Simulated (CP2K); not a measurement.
## InRh under changes of volume

One of the cells (16.323 Å³/atom); the others are scaled copies at fixed shape and fractional positions:

```
In Rh
1.0
     3.19600    0.00000    0.00000
     0.00000    3.19600    0.00000
     0.00000    0.00000    3.19600
In Rh
1 1
Cartesian
  1.5980 1.5980 1.5980
  0.0000 0.0000 0.0000
```

```yaml
Program: CP2K 2026.2
Functional: LDA
Potentials_or_basis: GTH_POTENTIALS In GTH-PADE-q13, Rh GTH-PADE-q17; TZVP-MOLOPT-PBE-GTH basis
Density_cutoff: 6123 eV
k_mesh: 8 × 8 × 8
Occupations: fermi-dirac, width 0.05 eV
Spin: no spin polarisation
```

```csv
volume (Å³/atom),energy over the lowest point (meV/atom),pressure (GPa)
15.343,3.73,4.0
15.670,0.00,-0.2
15.996,4.21,-3.8
16.323,15.38,-7.0
16.649,?,?
16.976,55.48,-12.4
17.302,83.00,-14.6
```

Task: What does the run at 16.649 Å³/atom give?

Result: Energy over the lowest point 32.69 meV/atom; pressure -9.9 GPa.

Worked out: A Birch-Murnaghan fit of order 3 (a polynomial in V^(-2/3)) to the other rows has its minimum at 15.65 Å³/atom with B0 = V·E''(V) = 187 GPa and B' = 5.0. It gives 32.68 meV/atom at 16.649 Å³/atom, against the run's 32.69, and -dE/dV = -9.9 GPa, against -9.9.

Energies are extrapolated to zero smearing.

Caveats: the basis of atomic orbitals isn't converged, which shifts pressures, moduli and gaps.

Run times: 7 timed runs behind this (LDA single point; inputs of 2 atoms) needed 59 s to 2 min of wall time each (median 71 s), on one thread of Intel Xeon 6975P-C (Granite Rapids). Launch command: `OMP_NUM_THREADS=1 cp2k.psmp -i inrh_eos.inp -o inrh_eos.out`. The hosts were shared, so the times are rough.
